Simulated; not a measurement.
Crystal: HfCo.

```
Hf Co
1.0
     3.16400    0.00000    0.00000
     0.00000    3.16400    0.00000
     0.00000    0.00000    3.16400
Hf Co
1 1
Direct
  0.50000 0.50000 0.50000
  0.00000 0.00000 0.00000
```

Base run:

| Quantity | Value |
| --- | --- |
| Program | unnamed code |
| Functional | PBE |
| Potentials or basis | built-in PAW |
| Cutoff | 420 eV (not typed: the program's choice for these potentials) |
| k mesh | 7 × 7 × 7 |
| Occupations | fermi-dirac, width 0.05 eV |
| Spin | collinear spin, ferromagnetic start |
| Starting moments | [0.0, 4.0] μB |
| Fixed moment | 4 μB |

Its results: pressure 17.4 GPa; site moments Hf +0.74; Co +2.39 μB.

**Question.** After a change of settings the same cell gave: pressure -0.7 GPa; site moments Hf -0.10; Co +0.71 μB. Which change was it?
A. fixed moment from 4 μB to 3 μB; moments at the start from [0.0, 4.0] to [0.0, 3.0]
B. fixed moment from 4 μB to 2 μB; moments at the start from [0.0, 4.0] to [0.0, 2.0]
C. fixed moment from 4 μB to 1.5 μB; moments at the start from [0.0, 4.0] to [0.0, 1.5]
D. fixed moment from 4 μB to 0.5 μB; moments at the start from [0.0, 4.0] to [0.0, 0.5]

**Answer.** D.

Caveats: the total moment is fixed, so each spin has its own Fermi level; the thresholds are loose for stress.

Run times: 7 timed runs behind this (PBE single point; inputs of 2 atoms) took 0.93 to 1.1 s of wall time each (median 0.99 s), on 2 threads of Intel Xeon Platinum 8488C (Sapphire Rapids). Launch command: `dft run input.yaml --threads 2 --pin off --max-ram 5632MiB --backend cpu --events-out ev --progress --plain --runs-dir out`. The hosts were shared with other jobs. The program was a development build.
